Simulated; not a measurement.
# CaCN2: what symmetry allows forces and stress to be

```yaml
crystal:
  lattice:
    - [1.92112, 1.10916, 4.65079]
    - [-1.92112, 1.10916, 4.65079]
    - [0.00000, -2.21831, 4.65079]
  atoms:
    - { symbol: Ca, position: [0.00000, 0.00000, 0.00000] }
    - { symbol: C, position: [0.50000, 0.50000, 0.50000] }
    - { symbol: N, position: [0.41788, 0.41788, 0.41788] }
    - { symbol: N, position: [0.58212, 0.58212, 0.58212] }
```

Method: DFT PBE, scalar-relativistic, plane waves, PAW.

Settings: cutoff 420 eV, Γ-centred mesh 9×9×9 on the computed 4-atom cell, Gaussian smearing of 0.02 eV; no spin polarisation.

This distorted cell has space group R-3m, with 12 operations.

Question: Without a calculation: in which directions can each atom feel a force?

Answer: A force must be left unchanged by every operation that keeps its atom in place, so it lies in the space that those operations leave fixed. Atoms that the group maps onto each other feel forces of one size.
```
atom site symmetry operations at the site equivalent to atom allowed force (Cartesian)
 Ca1            -3m                      12                   1                       none
  C2            -3m                      12                   2                       none
  N3             3m                       6                   3   along (0.00, 0.00, 1.00)
  N4             3m                       6                   3   along (0.00, 0.00, 1.00)
```

That leaves 1 independent force component of 12. A relaxation in this cell that keeps the symmetry moves the atoms in these directions alone.

Question: And the stress tensor?

Answer: It must be invariant under the point group, which leaves 2 independent components: yz, xz, xy vanish; xx = yy.

Question: Do the computed values obey this?

Answer: Yes. Forces (eV/Å):
```
Ca1  0.000  0.000  0.000
C2   0.000  0.000  0.000
N3   0.000  0.000 -9.878
N4   0.000  0.000  9.878
```

Stress (GPa, compression positive, xx yy zz yz xz xy): -3.64 -3.64 64.45 0.00 0.00 0.00. The program imposes the same operations on density, forces and stress, so this confirms the analysis and is no independent test of the calculation.

Run time: the PBE single point behind this (4 atoms in its input) needed 9.6 s of wall time on one thread (processor not recorded). Launch command: `dft run input.yaml --threads 1 --pin off --max-ram 1331MiB --backend cpu --events-out ev --progress --plain --runs-dir out`. The program was a development build.
